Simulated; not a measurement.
# In2Au (Fm-3m): further runs

Runs on In2Au. Level: PBEsol. Tasks: relaxation of cell and atoms.

All numbers are computed with an electronic-structure code; they aren't measurements. Logs are shortened: lines on timing, memory, paths and dates and some standing lists are left out, and cuts for length are marked.

## (1) The crystal as given

The structure is cubic, space group Fm-3m (No. 225). Conventional cell: a = 6.502 Å, b = 6.502 Å, c = 6.502 Å, α = 90.00°, β = 90.00°, γ = 90.00°. Au (site symmetry m-3m) has 8 In at 2.82 Å as nearest neighbours. Around In (site symmetry -43m) lie 4 Au at 2.82 Å.

## (2) Relaxation of cell and atoms, PBEsol

input.yaml

```yaml
crystal:
  lattice:
    - [0.0, 3.251, 3.251]
    - [3.251, 0.0, 3.251]
    - [3.251, 3.251, 0.0]
  atoms:
    - { symbol: Au, position: [0.0, 0.0, 0.0] }
    - { symbol: In, position: [0.75, 0.75, 0.75] }
    - { symbol: In, position: [0.25, 0.25, 0.25] }
hamiltonian:
  xc: pbesol
  pseudopotentials: { kind: paw }
kpoints:
  mp_grid: { grid: [7, 7, 7] }
scf:
  occupations: { method: fermi_dirac, width: 0.05 }
output:
  forces: true
  stress: true
  eigenvalues: true
relax:
  f_tol: 0.01
  max_steps: 40
  cell: { stress_tol: 0.05 }
```

Potentials or basis: built-in PAW.

The run is started by

```
$ dft run input.yaml --threads 2 --pin off --max-ram 5632MiB --backend cpu --events-out ev --progress --plain --runs-dir out
```

Log:

```text
Warning: RAYON_NUM_THREADS=2 ignored (pool sized by the plan → 2); use --threads N
Engine: dft, aarch64-unknown-linux-gnu
Pseudopotentials: kind: paw
Pseudopotential: Au, paw, valence charge 19, recommended cutoff 420 eV (normal), Au.paw
Pseudopotential: In, paw, valence charge 13, recommended cutoff 420 eV (normal), In.paw
Functional definition: PBEsol
  exchange = pbesol_x
  correlation = pbesol_c
Crystal: 3 atoms, lattice volume = 68.720 Å³
Basis set: ecut = 420 eV, 1363 PW (Γ), exchange–correlation on 64×64×64 points (8 copies of the dense FFT grid, shifted against one another)
Bands: 27, of which v1, the nominal top of the filled ones, is band 23 counted from 1 (22 counted from 0)
Symmetry: 48 space group operations
Space group: Fm-3m (ITA 225), of the structure as read, at distance tolerance 4.1e-5 Å
k-points: 20 of 343
Non-local potential: Au, projectors of the file, l = 0: 3, l = 1: 2, l = 2: 2, l = 3: 1
Non-local potential: In, projectors of the file, l = 0: 2, l = 1: 2, l = 2: 2, l = 3: 2
PAW form: soft (Blöchl's): semilocal exchange-correlation on the pseudo side does not see the compensation charge
PAW frozen core: Au, regenerated for the run's functional, and the local potential with it (the file was generated under x = pbe(κ = 0.804, μ = 0.2195149727645171), c = pbe(β = 0.06672455060314922))
PAW frozen core: In, regenerated for the run's functional, and the local potential with it (the file was generated under x = pbe(κ = 0.804, μ = 0.2195149727645171), c = pbe(β = 0.06672455060314922))
PAW one-centre angular grid: Au, 590 points (default); XC on 64 Gauss nodes
PAW one-centre angular grid: In, 590 points (default); XC on 64 Gauss nodes
Initial density: superposition of atomic densities (neutral atoms: chi_scale 0, normalization atom), corrected by the library's trained network
Initial wavefunctions: pseudopotential atomic-orbital guess
Functional: x = pbesol(κ = 0.804, μ = 0.12345679012345678), c = pbesol(β = 0.046)
SCF iter   1: F=—  HF=-24058.660652 eV  |F-HF|=—  |Δ(HF+E_count)|=         —  Δρ=4.01e-3  dr2=9.53e-3  ethr=1.77e-3  ⟨swp⟩=6.1  Hψ=2213  notcnv=0
preconditioner: auto → LDOS  [metal: Δε(μ)=0.041 eV  Ē_g=13.813 eV  σ=0.050 eV  W_gap=0.20  n_scr=14 (ndim 8)  ℏωp=27.2 eV  f_vac=0.044  D(μ)=1.89/eV (n_scr^D=14)  β→1.0]
SCF iter   2: F=—  HF=-24058.661056 eV  |F-HF|=—  |Δ(HF+E_count)|=   4.04e-4  Δρ=2.90e-3  dr2=4.59e-3  ethr=2.12e-5  ⟨swp⟩=2.0  Hψ=1156  notcnv=0  defer=4
SCF iter   3: F=—  HF=-24058.659100 eV  |F-HF|=—  |Δ(HF+E_count)|=   1.96e-3  Δρ=4.54e-4  dr2=1.69e-4  ethr=1.02e-5  ⟨swp⟩=2.0  Hψ=899  notcnv=0  defer=4
SCF iter   4: F=—  HF=-24058.659077 eV  |F-HF|=—  |Δ(HF+E_count)|=   2.31e-5  Δρ=9.68e-5  dr2=5.00e-6  ethr=3.75e-7  ⟨swp⟩=2.0  Hψ=704  notcnv=0  defer=4
SCF iter   5: F=—  HF=-24058.659084 eV  |F-HF|=—  |Δ(HF+E_count)|=   6.98e-6  Δρ=3.04e-5  dr2=5.73e-7  ethr=1.11e-8  ⟨swp⟩=2.1  Hψ=965  notcnv=0  defer=4
SCF iter   6: F=-24058.659084 eV  HF=-24058.659084 eV  |F-HF|=3.87e-9  |Δ(HF+E_count)|=   5.20e-9  Δρ=4.83e-6  dr2=1.43e-8  ethr=2.22e-10  ⟨swp⟩=6.3  Hψ=2381  notcnv=0
SCF 1 converged in 6 iterations: F = -24058.659084 eV  dr2 = 1.43e-8
relax step   1: F+E_penalty+E_count = -24058.65908354 eV  Δ(F+E_penalty+E_count) = +0.000e0 eV  max|allowed force component| = 3.392e-17 eV/Å  Δτ_max = 0.0000 Å  P = +1.494 GPa  Ω = 68.720 Å³  (6 SCF iters, dr2 threshold 1.00e-7 eV, accepted)
Crystal: 3 atoms, lattice volume = 71.226 Å³
Basis set: ecut = 420 eV, 1411 PW (Γ), exchange–correlation on 64×64×64 points (8 copies of the dense FFT grid, shifted against one another)
Initial density: handed on by an earlier stage of this run
Initial wavefunctions: those handed on with the density
iter 1 solved again at ethr=5.21e-5 eV; its pass at ethr=3.10e-3 eV (dr2=2.34e-2 eV) is discarded
SCF iter   1: F=—  HF=-24058.669568 eV  |F-HF|=—  |Δ(HF+E_count)|=         —  Δρ=4.54e-3  dr2=2.42e-2  ethr=5.21e-5  ⟨swp⟩=1.0  Hψ=2810  notcnv=0
preconditioner: auto → LDOS  [metal: Δε(μ)=0.083 eV  Ē_g=13.673 eV  σ=0.050 eV  W_gap=0.39  n_scr=14 (ndim 8)  ℏωp=26.8 eV  f_vac=0.046  D(μ)=1.63/eV (n_scr^D=14)  β→1.0]
SCF iter   2: F=—  HF=-24058.666389 eV  |F-HF|=—  |Δ(HF+E_count)|=   3.18e-3  Δρ=4.08e-3  dr2=1.11e-2  ethr=5.21e-5  ⟨swp⟩=2.0  Hψ=1047  notcnv=0
SCF iter   3: F=—  HF=-24058.663800 eV  |F-HF|=—  |Δ(HF+E_count)|=   2.59e-3  Δρ=7.53e-4  dr2=6.31e-4  ethr=2.48e-5  ⟨swp⟩=2.0  Hψ=1075  notcnv=0  defer=1
SCF iter   4: F=—  HF=-24058.663660 eV  |F-HF|=—  |Δ(HF+E_count)|=   1.40e-4  Δρ=1.36e-4  dr2=1.93e-5  ethr=1.40e-6  ⟨swp⟩=2.0  Hψ=729  notcnv=0  defer=1
SCF iter   5: F=—  HF=-24058.663651 eV  |F-HF|=—  |Δ(HF+E_count)|=   8.18e-6  Δρ=4.66e-5  dr2=9.65e-7  ethr=4.28e-8  ⟨swp⟩=2.4  Hψ=890  notcnv=0  defer=1
SCF iter   6: F=-24058.663651 eV  HF=-24058.663651 eV  |F-HF|=1.02e-8  |Δ(HF+E_count)|=   4.12e-7  Δρ=8.55e-6  dr2=1.89e-8  ethr=6.67e-10  ⟨swp⟩=5.8  Hψ=2324  notcnv=0
SCF 2 converged in 6 iterations: F = -24058.663651 eV  dr2 = 1.89e-8
relax step   2: F+E_penalty+E_count = -24058.66365102 eV  Δ(F+E_penalty+E_count) = -4.567e-3 eV  max|allowed force component| = 1.480e-16 eV/Å  Δτ_max = 0.0000 Å  P = -0.740 GPa  Ω = 71.226 Å³  energy of the carried Pulay correction = -7.870e-4 eV  (6 SCF iters, dr2 threshold 3.00e-7 eV, accepted)
Crystal: 3 atoms, lattice volume = 70.376 Å³
iter 1 solved again at ethr=5.95e-6 eV; its pass at ethr=3.10e-3 eV (dr2=2.68e-3 eV) is discarded
SCF iter   1: F=—  HF=-24058.666610 eV  |F-HF|=—  |Δ(HF+E_count)|=         —  Δρ=1.51e-3  dr2=2.67e-3  ethr=5.95e-6  ⟨swp⟩=1.9  Hψ=2678  notcnv=0
preconditioner: auto → LDOS  [metal: Δε(μ)=0.023 eV  Ē_g=13.713 eV  σ=0.050 eV  W_gap=0.12  n_scr=14 (ndim 8)  ℏωp=26.9 eV  f_vac=0.043  D(μ)=1.92/eV (n_scr^D=14)  β→1.0]
SCF iter   2: F=—  HF=-24058.666171 eV  |F-HF|=—  |Δ(HF+E_count)|=   4.39e-4  Δρ=1.19e-3  dr2=8.36e-4  ethr=5.94e-6  ⟨swp⟩=2.0  Hψ=845  notcnv=0
SCF iter   3: F=—  HF=-24058.665980 eV  |F-HF|=—  |Δ(HF+E_count)|=   1.91e-4  Δρ=2.60e-4  dr2=7.27e-5  ethr=1.86e-6  ⟨swp⟩=2.0  Hψ=961  notcnv=0
SCF iter   4: F=—  HF=-24058.665955 eV  |F-HF|=—  |Δ(HF+E_count)|=   2.56e-5  Δρ=5.24e-5  dr2=3.33e-6  ethr=1.62e-7  ⟨swp⟩=2.0  Hψ=648  notcnv=0
SCF iter   5: F=-24058.665954 eV  HF=-24058.665954 eV  |F-HF|=1.27e-7  |Δ(HF+E_count)|=   5.58e-7  Δρ=1.91e-5  dr2=1.58e-7  ethr=6.67e-10  ⟨swp⟩=3.5  Hψ=2399  notcnv=0
SCF 3 converged in 5 iterations: F = -24058.665954 eV  dr2 = 1.58e-7
relax step   3: F+E_penalty+E_count = -24058.66595407 eV  Δ(F+E_penalty+E_count) = -2.303e-3 eV  max|allowed force component| = 7.710e-17 eV/Å  Δτ_max = 0.0000 Å  P = -0.024 GPa  Ω = 70.376 Å³  energy of the carried Pulay correction = -5.232e-4 eV  (5 SCF iters, dr2 threshold 3.00e-7 eV, accepted)
Initial wavefunctions: pseudopotential atomic-orbital guess (no wavefunctions were taken with the density)
iter 1 solved again at ethr=2.22e-8 eV; its pass at ethr=3.10e-3 eV (dr2=9.97e-6 eV) is discarded
SCF iter   1: F=—  HF=-24058.666439 eV  |F-HF|=—  |Δ(HF+E_count)|=         —  Δρ=1.06e-4  dr2=7.31e-7  ethr=2.22e-8  ⟨swp⟩=3.8  Hψ=3799  notcnv=0
preconditioner: auto → LDOS  [metal: Δε(μ)=0.028 eV  Ē_g=13.719 eV  σ=0.050 eV  W_gap=0.14  n_scr=14 (ndim 8)  ℏωp=26.9 eV  f_vac=0.044  D(μ)=1.91/eV (n_scr^D=14)  β→1.0]
SCF iter   2: F=—  HF=-24058.666477 eV  |F-HF|=—  |Δ(HF+E_count)|=   3.83e-5  Δρ=3.17e-5  dr2=5.05e-7  ethr=1.62e-9  ⟨swp⟩=2.0  Hψ=906  notcnv=0
SCF iter   3: F=—  HF=-24058.666477 eV  |F-HF|=—  |Δ(HF+E_count)|=   4.03e-7  Δρ=7.63e-6  dr2=8.40e-9  ethr=1.12e-9  ⟨swp⟩=2.0  Hψ=887  notcnv=0
SCF iter   4: F=—  HF=-24058.666477 eV  |F-HF|=—  |Δ(HF+E_count)|=   1.49e-7  Δρ=8.39e-7  dr2=2.92e-10  ethr=1.87e-11  ⟨swp⟩=2.0  Hψ=907  notcnv=0
SCF iter   5: F=—  HF=-24058.666477 eV  |F-HF|=—  |Δ(HF+E_count)|=  7.39e-10  Δρ=4.03e-7  dr2=1.50e-10  ethr=1.00e-12  ⟨swp⟩=6.2  Hψ=2591  notcnv=0
SCF iter   6: F=-24058.666477 eV  HF=-24058.666477 eV  |F-HF|=7.28e-12  |Δ(HF+E_count)|=  7.28e-12  Δρ=7.49e-8  dr2=1.85e-12  ethr=1.00e-12  ⟨swp⟩=5.0  Hψ=2586  notcnv=0
SCF 4 converged in 6 iterations: F = -24058.666477 eV  dr2 = 1.85e-12
relax step   4: F+E_penalty+E_count = -24058.66647688 eV  Δ(F+E_penalty+E_count) = -5.228e-4 eV  max|allowed force component| = 5.474e-17 eV/Å  Δτ_max = 0.0000 Å  P = -0.028 GPa  Ω = 70.376 Å³  stress off target by 2.80e-2 GPa  SCF on the basis re-selected at this cell (its energy is not comparable with the rows above)  (6 SCF iters)
basis re-selected at this cell: Δ(F+E_penalty+E_count) = -5.228e-4 eV, ΔP = -0.004 GPa vs the last step (what re-selecting the basis moved, of the pressure what is left beyond the Pulay correction that the steps carried, after the strain that the cell walked since its last selection, with what the two solves' SCF thresholds leave and, on support functions, any second-order correction that the steps lacked; it is no measure of the basis error at this ecutwfc). This SCF's stress stands 2.80e-2 GPa from its target on what of the cell is left free (relax.cell.stress_tol is 5.00e-2 GPa) and its largest allowed force component is 5.47e-17 eV/Å (relax.f_tol is 1.00e-2 eV/Å): within both
SCF converged after 6 iterations
Free energy (F): -24058.666477 eV
Harris-Foulkes:  -24058.666477 eV  (|F-HF|=7.28e-12)
Internal energy: -24058.652327 eV  (E = F + TS)
E sigma→0 (E₀):  -24058.659402 eV
Entropy (-TS):   -0.014149 eV (-4.716 meV/atom)
Fermi energy:    12.417523 eV
--- Per-component energies (eV) ---
  E_band       = -370.761512
  E_kinetic    = 1090.901693
  E_local      = -4727.659060  (includes V_loc(G=0)·N_el)
  E_nonlocal   = 810.901782
  E_hartree    = 1948.657906
  E_xc         = -655.163543
  E_vxc        = -476.461655  (∫ρ·V_xc dr)
  E_paw        = -17731.308524  (= ΣΔE_a)
  E_vpaw       = -965.761463  (= ΣTr[D̂ρ^β])
  E_aug_tail   = 0.001429  (compensation charges beyond the density's cutoff)
  E_ewald      = -4795.765294
  E_core_change = 0.781284  (= ΣΔE_core)
  E_smearing   = -0.014149  (= −TS)
  E_closure    = 0.000000  (closes the sum)
  Σ components = -24058.666477   (vs F -24058.666477, Δ=0.00e0)
--- Forces (eV/Å), atoms counted from 1 ---
  atom   1  Au    -0.00000000     0.00000000     0.00000000
  atom   2  In    -0.00000000     0.00000000    -0.00000000
  atom   3  In     0.00000000    -0.00000000     0.00000000
  max |Σ_I F_I| component: 5.09e-17 eV/Å
--- Stress (GPa, compression-positive) ---
       -0.027999       0.000000       0.000000
        0.000000      -0.027999      -0.000000
        0.000000      -0.000000      -0.027999
  P = ⅓ Tr σ = -0.0280 GPa (-0.280 kbar)
--- Band table (eV; the first three rows and the last of 20) ---
  k-point 0: bands = ["-93.9860", "-45.3581", "-45.3581", "-45.3581", "-2.3886", "-2.3886", "-2.2435", "-2.2435", "-2.2435", "-1.9802", "-1.9802", "-1.9802", "-1.7900", "-1.7900", "2.5362", "6.8758", "6.8758", "6.8758", "7.7158", "7.7158", "12.5672", "15.4353", "15.4353", "15.4353", "16.0894", "16.0894", "16.0894"]
  k-point 1: bands = ["-93.9860", "-45.3581", "-45.3581", "-45.3581", "-2.3598", "-2.3598", "-2.2428", "-2.2298", "-2.2298", "-1.9920", "-1.9920", "-1.9859", "-1.8217", "-1.8217", "2.7758", "6.7154", "6.9390", "6.9390", "7.6923", "7.6923", "11.9918", "13.7669", "14.6562", "14.6562", "16.1732", "16.5586", "16.5586"]
  k-point 2: bands = ["-93.9860", "-45.3582", "-45.3581", "-45.3581", "-2.2794", "-2.2794", "-2.2258", "-2.1915", "-2.1915", "-2.0261", "-2.0261", "-2.0163", "-1.9081", "-1.9081", "3.4601", "6.3855", "7.0649", "7.0649", "7.6679", "7.6679", "9.8419", "13.7259", "13.8157", "13.8157", "15.7731", "16.3091", "16.3091"]
  k-point 19: bands = ["-93.9860", "-45.3582", "-45.3582", "-45.3581", "-2.2498", "-2.2455", "-2.2365", "-2.1698", "-2.1017", "-2.0921", "-2.0601", "-2.0069", "-1.9731", "-1.9342", "5.8055", "6.0701", "7.0093", "7.2882", "7.5077", "7.8108", "8.4164", "8.8209", "10.7094", "14.8458", "16.7913", "17.4006", "18.6627"]
--- Relaxed structure (3 steps of the walk, 3 accepted, 1 SCFs on fresh bases) ---
  F+E_penalty+E_count = -24058.66647688 eV   max|allowed force component| = 5.474e-17 eV/Å   (the final SCF, on the basis selected at the relaxed cell)
  cell:  # Å, volume = 70.3756 Å³
    - [-3.8215290246716924e-34, 3.2769061620501723, 3.2769061620501723]
    - [3.2769061620501723, 2.038148813158236e-34, 3.2769061620501723]
    - [3.2769061620501723, 3.2769061620501723, -3.3119918213821335e-34]
  atoms:
    - { symbol: Au, position: [7.96577308390969e-35, -7.050214084597032e-35, -5.127134413698831e-35] }
    - { symbol: In, position: [0.75, 0.75, 0.75] }
    - { symbol: In, position: [0.25, 0.25, 0.25] }
```

Run time: 6.5 s. Hardware: 2 threads of Arm Neoverse V1, shared host; peak memory 0.37 GiB.

Results:

- Free energy: -24058.6665 eV
- Relaxed volume: 23.46 Å³/atom
- Relaxed cell: a = 4.634 Å, b = 4.634 Å, c = 4.634 Å, α = 60.00°, β = 60.00°, γ = 60.00°
- Space group after relaxing (to 0.05 Å): Fm-3m (No. 225)
- Energy gained by relaxing: 2.5 meV/atom
- Ionic steps: 4
- Pressure after relaxing: 0.0 GPa
- Band gap on the k mesh: none (metal or under the smearing width)

The path:
```tsv
step	energy change (eV)	largest force (eV/Å)	volume (Å³)
1	0.0000	0.0000	68.72
2	-0.0046	0.0000	71.23
3	-0.0069	0.0000	70.38
4	-0.0074	0.0000	70.38
```

Final structure:
```
Au In
1.0
     0.00000    3.27691    3.27691
     3.27691    0.00000    3.27691
     3.27691    3.27691    0.00000
Au In
1 2
Direct
  0.00000 0.00000 0.00000
  0.75000 0.75000 0.75000
  0.25000 0.25000 0.25000
```

Caveat: the plane-wave basis is chosen anew once the cell has moved, so the energies of steps on either side of that aren't comparable; the PAW data sets come from PBE, with cores solved anew for the run's functional, which leaves a small shift of forces and pressure. Zero-point motion and thermal expansion aren't in these numbers.

(Continued in part 2 of 2.)
